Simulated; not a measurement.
A run of the program is set up as follows.

input.yaml

```yaml
crystal:
  lattice:
    - [0.0, 2.7014047012, 2.7014047012]
    - [2.7014047012, 0.0, 2.7014047012]
    - [2.7014047012, 2.7014047012, 0.0]
  atoms:
    - { symbol: Se, position: [0.75, 0.75, 0.75] }
    - { symbol: Mn, position: [0.0, 0.0, 0.0], spin: -2.79 }
hamiltonian:
  xc: rpbe
  pseudopotentials: { kind: nc, accuracy: standard }
  dispersion: d4
  hubbard: { sites: [{ species: Mn, l: d, u_eff: 2.0 }] }
magnetization:
  spin_polarized: true
kpoints:
  mp_grid: { grid: [8, 8, 8] }
scf:
  occupations: { method: methfessel_paxton, width: 0.1 }
output:
  forces: true
  stress: true
  eigenvalues: true
  write_density: true
  write_potential: true
  elf: true
  volumetric_format: npy
```

Potentials or basis: PseudoDojo standard (PBE files).

Run with:

```console
$ dft run input.yaml --threads 1 --pin off --max-ram 2560MiB --backend cpu --events-out ev --progress --plain --runs-dir out
```

Problem. What does it give for the site moments?

Solution. Se -0.07; Mn -4.06 μB.

Problem. Estimate the net moment.

Solution. -4.84 μB per cell.

Problem. What does it give for the band gap on the k mesh?

Solution. None (metal or under the smearing width).

Eigenvalues of the final occupation matrices:
| site | spin | trace | eigenvalues |
| --- | --- | --- | --- |
| site 1 | 1 | 0.49 | 0.04 0.04 0.14 0.14 0.14 |
| site 1 | 2 | 4.93 | 0.98 0.98 0.98 0.99 0.99 |

Caveat: the magnetic or orbital state may not be the lowest; a cell with one magnetic atom can't hold antiferromagnetic order, which such compounds often take. The state reached can hang on the start; a lower one may exist.

Time and hardware: the run behind this (2 atoms in its input) needed 14 s of wall time on one thread of Intel Xeon 6975P-C (Granite Rapids). The host was shared, and the program was a development build.
